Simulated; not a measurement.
# Sn: relaxation of cell and atoms with LDA

The system is Sn.

```
Sn
1.0
    -1.72654    1.77555    2.33834
     1.72654   -1.77555    2.33834
     1.72654    1.77555   -2.33834
Sn
1
Direct
  0.00000 0.00000 0.00000
```

This isn't the form of Sn at room conditions, which is tetragonal (white tin).

```
Program             : unnamed code
Task                : relaxation of cell and atoms
Functional          : LDA
Potentials or basis : all-electron LAPW, scalar-relativistic
Basis error allowed : 0.001 eV/atom
k mesh              : 11 × 11 × 11
Occupations         : fermi-dirac, width 0.05 eV
Spin                : no spin polarisation
Target pressure     : 30 GPa
```

The relaxed volume is 19.66 Å³/atom. The relaxed cell is a = 3.029 Å, b = 3.029 Å, c = 3.029 Å, α = 119.98°, β = 119.98°, γ = 90.03° and the space group after relaxing (to 0.05 Å) is Fm-3m (No. 225). The energy change on relaxing (the enthalpy is what falls) is +400.9 meV/atom. The ionic steps are 13. The pressure after relaxing is 30.0 GPa.

The path:
```csv
step,energy change (eV),largest force (eV/Å),volume (Å³)
1,0.0000,0.0000,28.67
2,-0.0363,0.0000,24.78
3,0.1581,0.0000,21.37
4,0.5276,0.0000,19.07
5,0.3878,0.0000,19.75
6,0.3973,0.0000,19.69
7,0.4008,0.0000,19.67
8,0.4108,0.0000,19.61
9,0.3978,0.0000,19.68
10,0.4005,0.0000,19.66
11,0.4009,0.0000,19.66
12,0.4009,0.0000,19.66
13,0.4009,0.0000,19.66
```

Final structure:
```yaml
crystal:
  lattice:
    - [-1.51498, 1.51501, 2.14130]
    - [1.51498, -1.51501, 2.14130]
    - [1.51498, 1.51501, -2.14130]
  atoms:
    - { symbol: Sn, position: [0.00000, 0.00000, 0.00000] }
```

It took 91 s on 1 thread of Arm Neoverse V2, on a shared host, peak memory 0.36 GiB.

Caveat: the volume moved by over 15 %.
